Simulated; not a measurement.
# SrNi2Ge2 (I4/mmm): reference runs

How does SrNi2Ge2 come out in PBE? The cell is run as given and disturbed, then over a range of volumes.

Everything below comes from runs of the program. Logs are shortened: lines on timing, memory, paths and dates and some standing lists are left out, and cuts for length are marked.

**1. The structure**

The structure is tetragonal, space group I4/mmm (No. 139). The conventional cell has a = 4.155 Å, b = 4.155 Å, c = 10.328 Å, α = 90.00°, β = 90.00°, γ = 90.00°. Around Sr (site symmetry 4/mmm) lie 10 Ge at 3.29 to 3.69 Å and 8 Ni at 3.31 Å. Around Ge (site symmetry 4mm) lie 4 Ni at 2.35 Å. Around Ni (site symmetry -4m2) lie 4 Ge at 2.35 Å.

The cell comes from a database or a generator and needn't be the stable form of this composition.

**2. Single point, PBE, collinear spin, ferromagnetic start**

input.yaml

```yaml
crystal:
  lattice:
    - [-2.0776123641, 2.0776123641, 5.1642052499]
    - [2.0776123641, -2.0776123641, 5.1642052499]
    - [2.0776123641, 2.0776123641, -5.1642052499]
  atoms:
    - { symbol: Sr, position: [0.0, 0.0, 0.0] }
    - { symbol: Ge, position: [0.35699638, 0.35699638, 0.0] }
    - { symbol: Ge, position: [0.64300362, 0.64300362, 0.0] }
    - { symbol: Ni, position: [0.75, 0.25, 0.5], spin: 1.0 }
    - { symbol: Ni, position: [0.25, 0.75, 0.5], spin: 1.0 }
hamiltonian:
  xc: pbe
  pseudopotentials: { kind: paw }
magnetization:
  spin_polarized: true
kpoints:
  mp_grid: { grid: [9, 9, 9] }
scf:
  occupations: { method: fermi_dirac, width: 0.05 }
output:
  forces: true
  stress: true
  eigenvalues: true
```

Potentials or basis: built-in PAW.

Command:

```
$ dft run input.yaml --threads 2 --pin off --max-ram 5120MiB --backend cpu --events-out ev --progress --plain --runs-dir out
```

Output:

```text
Warning: RAYON_NUM_THREADS=2 ignored (pool sized by the plan → 2); use --threads N
basis.fft_grid_basis auto: the FFT boxes are laid along the combinations [[1, 0, 1], [0, 1, 1], [0, 0, 1]] of the cell's own vectors, 4.155, 4.155 and 5.942 Å long. The dense box has 30×30×40 points. Along the cell's own vectors, as sized, it would have 40×40×40, 1.78 times as many. Of the 16 symmetry operations that the crystal satisfies within crystal.symmetry.tolerance (time reversal apart; of a slab, those that keep its plane) the dense box along the cell's own vectors carries 16, and the one as laid loses 12 of those. basis.fft_grid_basis: typed keeps the cell's own vectors: state it where this run's energies or levels are differenced outside the engine with another run's, or held beside a run that keeps those vectors.
Engine: dft, x86_64-unknown-linux-gnu
Pseudopotentials: kind: paw
Pseudopotential: Sr, paw, valence charge 10, recommended cutoff 420 eV (normal), Sr.paw
Pseudopotential: Ge, paw, valence charge 14, recommended cutoff 420 eV (normal), Ge.paw
Pseudopotential: Ni, paw, valence charge 18, recommended cutoff 420 eV (normal), Ni.paw
Functional definition: PBE
  parameter kappa = 0.804
  parameter beta = 0.06672455060314922
  exchange = pbe_x(kappa = kappa, mu = beta*pi^2/3)
  correlation = pbe_c(beta = beta)
Crystal: 5 atoms, lattice volume = 89.165 Å³
Basis set: ecut = 420 eV, 1701 PW (Γ), FFT grids on a1+a3, a2+a3, a3, exchange–correlation on 60×60×80 points (8 copies of the dense FFT grid, shifted against one another)
Bands: 46, of which v1, the nominal top of the filled ones, is band 37 counted from 1 (36 counted from 0)
Symmetry: 16 space group operations
Space group: I4/mmm (ITA 139), of the structure as read, at distance tolerance 4.5e-5 Å
Magnetic group: BNS 139.531 (UNI 1191), of the structure as read, at distance tolerance 4.5e-5 Å
k-points: 75 of 729
Non-local potential: Sr, projectors of the file, l = 0: 3, l = 1: 2, l = 2: 2
Non-local potential: Ge, projectors of the file, l = 0: 2, l = 1: 2, l = 2: 3, l = 3: 1
Non-local potential: Ni, projectors of the file, l = 0: 3, l = 1: 2, l = 2: 3, l = 3: 1
PAW form: soft (Blöchl's): semilocal exchange-correlation on the pseudo side does not see the compensation charge
PAW one-centre angular grid: Sr, 110 points (default); XC on 64 Gauss nodes
PAW one-centre angular grid: Ge, 590 points (default); XC on 64 Gauss nodes
PAW one-centre angular grid: Ni, 590 points (default); XC on 64 Gauss nodes
Initial density: superposition of atomic densities (chi_scale 0.1, normalization cell, long waves kept (reshape's long-wave potential 0.00 eV rms))
Starting moments: Σ|m| = 2 μB on 2 of 5 sites
Initial wavefunctions: pseudopotential atomic-orbital guess
Functional: x = pbe(κ = 0.804, μ = 0.2195149727645171), c = pbe(β = 0.06672455060314922)
SCF iter   1: F=—  HF=-23816.036667 eV  |F-HF|=—  |Δ(HF+E_count)|=         —  Δρ=7.01e-2 (↑7.01e-2 ↓3.95e-2)  dr2=8.20e0  dr2_m=3.79e-1  M=1.332 μB ∫|m|=1.415 μB  β_m=0.30  ethr=3.10e-3  ⟨swp⟩=7.1  Hψ=29032  notcnv=0  defer=25
Mixer restart at iter 1: flushing history
preconditioner: auto → Kerker (q_TF=auto, 2.645 Å⁻¹)  [metal: Δε(μ)=0.010 eV  Ē_g=15.125 eV  σ=0.050 eV  W_gap=0.05  n_scr=32 (ndim 8)  ℏωp=29.4 eV  f_vac=0.000  D(μ)=3.84/eV (n_scr^D=32)]
spin=Collinear: Kerker preconditioning applied to the charge; magnetization (m = ρ↑ − ρ↓) channel mixes plain (no charge-response kernel on spin).
SCF iter   2: F=—  HF=-23813.390499 eV  |F-HF|=—  |Δ(HF+E_count)|=    2.65e0  Δρ=5.93e-2 (↑3.01e-2 ↓5.93e-2)  dr2=1.16e0  dr2_m=1.47e0  M=0.546 μB ∫|m|=0.619 μB  β_m=0.30  ethr=3.10e-3  ⟨swp⟩=2.6  Hψ=14386  notcnv=0  defer=367
SCF iter   3: F=—  HF=-23814.314631 eV  |F-HF|=—  |Δ(HF+E_count)|=   9.24e-1  Δρ=4.66e-2 (↑3.07e-2 ↓4.66e-2)  dr2=6.11e-1  dr2_m=1.14e0  M=0.407 μB ∫|m|=0.476 μB  β_m=0.12  ethr=1.57e-3  ⟨swp⟩=2.0  Hψ=10624  notcnv=0  defer=391
SCF iter   4: F=—  HF=-23814.928103 eV  |F-HF|=—  |Δ(HF+E_count)|=   6.13e-1  Δρ=3.76e-2 (↑2.95e-2 ↓3.76e-2)  dr2=4.12e-1  dr2_m=8.58e-1  M=0.293 μB ∫|m|=0.357 μB  β_m=0.19  ethr=8.26e-4  ⟨swp⟩=2.0  Hψ=8489  notcnv=0  defer=391
SCF iter   5: F=—  HF=-23815.907588 eV  |F-HF|=—  |Δ(HF+E_count)|=   9.79e-1  Δρ=2.17e-2 (↑2.17e-2 ↓1.29e-2)  dr2=1.76e-1  dr2_m=2.16e-1  M=0.090 μB ∫|m|=0.127 μB  β_m=0.45  ethr=5.57e-4  ⟨swp⟩=3.0  Hψ=11758  notcnv=0  defer=386
SCF iter   6: F=—  HF=-23816.172228 eV  |F-HF|=—  |Δ(HF+E_count)|=   2.65e-1  Δρ=1.34e-2 (↑6.89e-3 ↓1.34e-2)  dr2=2.20e-2  dr2_m=8.09e-2  M=-0.067 μB ∫|m|=0.086 μB  β_m=0.71  ethr=2.38e-4  ⟨swp⟩=3.6  Hψ=13927  notcnv=0  defer=389
SCF iter   7: F=—  HF=-23816.177750 eV  |F-HF|=—  |Δ(HF+E_count)|=   5.52e-3  Δρ=4.29e-3 (↑4.29e-3 ↓2.46e-3)  dr2=1.89e-2  dr2_m=7.66e-3  M=-0.022 μB ∫|m|=0.028 μB  β_m=0.86  ethr=2.97e-5  ⟨swp⟩=2.0  Hψ=12085  notcnv=0  defer=390
SCF iter   8: F=—  HF=-23816.176311 eV  |F-HF|=—  |Δ(HF+E_count)|=   1.44e-3  Δρ=2.67e-3 (↑5.38e-4 ↓2.67e-3)  dr2=5.70e-3  dr2_m=1.86e-3  M=0.010 μB ∫|m|=0.014 μB  β_m=0.72  ethr=2.55e-5  ⟨swp⟩=2.3  Hψ=9995  notcnv=0  defer=390
SCF iter   9: F=—  HF=-23816.175733 eV  |F-HF|=—  |Δ(HF+E_count)|=   5.79e-4  Δρ=2.46e-3 (↑1.78e-3 ↓2.46e-3)  dr2=5.71e-4  dr2_m=3.62e-3  M=0.014 μB ∫|m|=0.019 μB  β_m=0.86  ethr=7.70e-6  ⟨swp⟩=2.4  Hψ=10945  notcnv=0  defer=390
SCF iter  10: F=—  HF=-23816.175624 eV  |F-HF|=—  |Δ(HF+E_count)|=   1.09e-4  Δρ=6.97e-4 (↑6.97e-4 ↓2.39e-4)  dr2=5.31e-4  dr2_m=5.76e-5  M=0.002 μB ∫|m|=0.003 μB  β_m=0.93  ethr=7.72e-7  ⟨swp⟩=2.0  Hψ=10457  notcnv=0  defer=390
SCF iter  11: F=—  HF=-23816.175606 eV  |F-HF|=—  |Δ(HF+E_count)|=   1.74e-5  Δρ=3.24e-4 (↑1.25e-4 ↓3.24e-4)  dr2=1.41e-4  dr2_m=8.99e-6  M=0.001 μB ∫|m|=0.001 μB  β_m=0.97  ethr=7.17e-7  ⟨swp⟩=2.0  Hψ=8993  notcnv=0  defer=390
SCF iter  12: F=—  HF=-23816.175604 eV  |F-HF|=—  |Δ(HF+E_count)|=   2.16e-6  Δρ=7.64e-5 (↑5.32e-5 ↓7.64e-5)  dr2=1.29e-5  dr2_m=1.37e-7  M=0.000 μB ∫|m|=0.000 μB  β_m=0.98  ethr=1.91e-7  ⟨swp⟩=1.6  Hψ=7485  notcnv=0  defer=388
SCF iter  13: F=—  HF=-23816.175603 eV  |F-HF|=—  |Δ(HF+E_count)|=   1.24e-6  Δρ=1.10e-5 (↑1.10e-5 ↓1.08e-5)  dr2=4.36e-7  dr2_m=5.50e-11  M=0.000 μB ∫|m|=0.000 μB  β_m=0.99  ethr=1.74e-8  ⟨swp⟩=2.0  Hψ=7765  notcnv=0  defer=388
SCF iter  14: F=—  HF=-23816.175603 eV  |F-HF|=—  |Δ(HF+E_count)|=   4.53e-8  Δρ=4.64e-6 (↑4.64e-6 ↓4.26e-6)  dr2=5.49e-8  dr2_m=3.77e-11  M=-0.000 μB ∫|m|=0.000 μB  β_m=0.94  ethr=5.89e-10  ⟨swp⟩=2.0  Hψ=9169  notcnv=0  defer=388
SCF iter  15: F=-23816.175603 eV  HF=-23816.175603 eV  |F-HF|=5.67e-9  |Δ(HF+E_count)|=   5.55e-9  Δρ=1.57e-6 (↑1.57e-6 ↓1.33e-6)  dr2=5.86e-9  dr2_m=1.30e-11  M=0.000 μB ∫|m|=0.000 μB  ethr=7.42e-11  ⟨swp⟩=9.1  Hψ=28999  notcnv=0
SCF 1 converged in 15 iterations: F = -23816.175603 eV  dr2 = 5.86e-9
WARN: the starting moments were not kept: the SCF closed with an absolute magnetisation of 3.4e-6 μB, where they sum to 2 μB in size (2 sites). That is at most 0.1 of that sum. Measured as dr2_m measures the in/out step, that magnetisation stands 9.6e-12 eV from none, at or under the dr2_threshold of 1.0e-7 eV: it is no larger than a step whose dr2_m would equal this threshold. The system may hold no moment; this SCF shows only that its start led to no more than that. To try another start: raise the starting moments (crystal.atoms[].spin, magnetization.per_species, magnetization.initial_magnetization, or on a non-collinear deck that types none of these the spinor_matrix: blocks that start its atoms; where the total moment is fixed, keep their sum and leave initial_magnetization as it is; typed ones take the place of any that the run laid by itself, positive ones on a crystal's lanthanoids without a Hubbard term where scf.initial_density.shell_occupations: [] is typed) or, if the notice of its spin-set hold's release reads "site moments contracting" or "site moments show no strong build", lengthen the hold (scf.mixing.spin_hold: { on: { confirm: 4 } }). Each may lead to a state that holds a moment. A second SCF, from the converged charge density, with the starting moments and any scf.initial_density.shell_occupations laid on it anew, would have followed, and was not run: the deck does not ask for one (magnetization.retry_lost_moments is false, the default). To let it run, set magnetization.retry_lost_moments: true and run the deck again, where that key's refused combinations let it; where memory then withholds it, that run's warning says so.
SCF converged after 15 iterations
Magnetization: 0.0000 μB (37.0000 up, 37.0000 down)
Absolute magnetization: 0.0000 μB (∫|ρ↑−ρ↓|, with the PAW one-centre terms)
Spin contamination: 0.0000 ħ² per cell (⟨S²⟩ above its minimum at these occupations)
Per-site moments (μB) at R_I (Å): [(-6.96525721761651e-8, 1.35652150857079), (-1.5772666173889397e-8, 0.9707102948712018), (-1.577266631865749e-8, 0.9707102948712018), (1.269603512741772e-6, 0.9707102948712018), (1.2696035126244453e-6, 0.9707102948712018)]
Free energy (F): -23816.175603 eV
Harris-Foulkes:  -23816.175603 eV  (|F-HF|=5.67e-9)
Internal energy: -23816.151723 eV  (E = F + TS)
E sigma→0 (E₀):  -23816.163663 eV
Entropy (-TS):   -0.023880 eV (-4.776 meV/atom)
Fermi energy:    12.216071 eV
--- Per-component energies (eV) ---
  E_band       = -1018.245304
  E_kinetic    = 1040.249118
  E_local      = -15070.263338  (includes V_loc(G=0)·N_el)
  E_nonlocal   = 2315.907146
  E_hartree    = 6468.749072
  E_xc         = -496.082967
  E_vxc        = -512.727262  (∫ρ·V_xc dr)
  E_paw        = -10000.180397  (= ΣΔE_a)
  E_vpaw       = -1728.920592  (= ΣTr[D̂ρ^β])
  E_aug_tail   = 0.001733  (compensation charges beyond the density's cutoff)
  E_ewald      = -8074.532089
  E_smearing   = -0.023880  (= −TS)
  E_closure    = 0.000000  (closes the sum)
  Σ components = -23816.175603   (vs F -23816.175603, Δ=0.00e0)
--- Forces (eV/Å), atoms counted from 1 ---
  atom   1  Sr     0.00000000     0.00000000    -0.00000000
  atom   2  Ge     0.00000000     0.00000000     0.29353874
  atom   3  Ge     0.00000000     0.00000000    -0.29353874
  atom   4  Ni     0.00000000    -0.00000000     0.00000000
  atom   5  Ni    -0.00000000     0.00000000     0.00000000
  max |Σ_I F_I| component: 1.67e-16 eV/Å
--- Stress (GPa, compression-positive) ---
        2.970906      -0.000000       0.000000
       -0.000000       2.970906       0.000000
        0.000000       0.000000       2.052085
  P = ⅓ Tr σ = 2.6646 GPa (26.646 kbar)
--- Band table (eV; the first three rows and the last of 150) ---
  k-point 0 ↑: bands = ["-90.9162", "-90.9140", "-51.3567", "-51.3567", "-51.3405", "-51.3405", "-51.2868", "-51.2839", "-22.5882", "-11.9657", "-11.9460", "-11.9460", "-11.9364", "-11.9364", "-11.9207", "-11.9085", "-11.9058", "-11.8860", "-11.8734", "-4.6733", "-4.6489", "-4.6489", "1.3694", "4.6461", "7.5810", "9.2784", "9.2784", "9.5636", "9.7115", "9.9879", "9.9879", "10.6445", "10.8276", "11.1040", "11.2017", "11.2017", "11.3201", "13.2252", "14.6034", "14.6034", "15.4950", "16.0774", "16.5517", "17.2023", "18.4412", "18.9749"]
  k-point 1 ↑: bands = ["-90.9160", "-90.9141", "-51.3569", "-51.3546", "-51.3426", "-51.3403", "-51.2867", "-51.2840", "-22.5862", "-11.9658", "-11.9476", "-11.9464", "-11.9371", "-11.9358", "-11.9201", "-11.9074", "-11.9053", "-11.8856", "-11.8741", "-4.6787", "-4.6672", "-4.6671", "1.5760", "4.5888", "7.7405", "9.0310", "9.3261", "9.5411", "9.6571", "9.6579", "10.2132", "10.6111", "10.7502", "10.8096", "11.0896", "11.1136", "11.5985", "12.8317", "13.6321", "15.3480", "16.0820", "16.4315", "16.9578", "18.1462", "18.5356", "18.9164"]
  k-point 2 ↑: bands = ["-90.9157", "-90.9145", "-51.3574", "-51.3494", "-51.3479", "-51.3399", "-51.2862", "-51.2845", "-22.5812", "-11.9662", "-11.9517", "-11.9473", "-11.9388", "-11.9341", "-11.9186", "-11.9049", "-11.9042", "-11.8845", "-11.8761", "-4.7407", "-4.7133", "-4.6520", "2.1178", "4.4794", "7.8244", "8.5746", "8.8455", "9.4544", "9.6800", "9.7911", "10.5178", "10.5530", "10.5925", "10.6862", "10.8675", "10.9595", "11.6632", "12.3242", "12.7644", "16.5077", "16.7349", "17.0825", "17.1559", "17.1952", "18.2950", "18.4710"]
  k-point 74 ↓: bands = ["-90.9161", "-90.9141", "-51.3562", "-51.3562", "-51.3410", "-51.3410", "-51.2868", "-51.2840", "-22.5868", "-11.9704", "-11.9548", "-11.9544", "-11.9283", "-11.9280", "-11.9151", "-11.9103", "-11.9033", "-11.8836", "-11.8760", "-4.7200", "-4.6770", "-4.6473", "2.3653", "3.1659", "8.1227", "9.1999", "9.2596", "9.5824", "9.6159", "9.7853", "9.7963", "10.3948", "10.7852", "11.0575", "11.0924", "11.7394", "13.7025", "13.8230", "14.0164", "15.2655", "15.2970", "15.5039", "16.8381", "16.8440", "17.3629", "17.5716"]
```

It took 23 s on 2 threads of AMD EPYC 7B13 (Zen 3), shared host; peak memory 0.71 GiB.

What came out:

| Property | Result |
| --- | --- |
| Free energy | -23816.1756 eV |
| Pressure | 2.7 GPa |
| Largest force | 0.294 eV/Å |
| Band gap on the k mesh | none (metal or under the smearing width) |
| Net moment | 0.00 μB per cell |
| Absolute moment | 0.00 μB per cell |

Forces on the atoms (eV/Å):
```
Sr   0.000  0.000  0.000
Ge   0.000  0.000  0.294
Ge   0.000  0.000 -0.294
Ni   0.000  0.000  0.000
Ni   0.000  0.000  0.000
```

Caveat: the starting moments weren't kept.

[end of part 1 of 2]
